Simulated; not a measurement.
The system is YSb.

```
CELL_PARAMETERS angstrom
0.00000 3.09500 3.09500
3.09500 0.00000 3.09500
3.09500 3.09500 0.00000
ATOMIC_POSITIONS crystal
Sb 0.00000 0.00000 0.00000
Y 0.50000 0.50000 0.50000
```

Base run:

* Program: an electronic-structure code
* Functional: BLYP
* Potentials or basis: all-electron LAPW, scalar-relativistic
* Cutoff: 182 eV
* Density cutoff: 727 eV
* Basis error allowed: 0.001 eV/atom
* k mesh: 8 × 8 × 8
* Occupations: fermi-dirac, width 0.05 eV
* Spin: no spin polarisation

Its results: pressure 3.5 GPa.

The run is repeated on the same cell with these changes: functional from BLYP to PBEsol. What comes out?

Pressure -2.1 GPa.

PBEsol binds more tightly than BLYP, so the same cell stands under less pressure.

Not every run made on this cell is shown here.

Of two timed runs behind this (inputs of 2 atoms), the shorter took 8.8 s of wall time and the longer 9.3 s, on one thread of Arm Neoverse V2 or Intel Xeon Platinum 8488C (Sapphire Rapids). The hosts were shared, and the program was a development build.
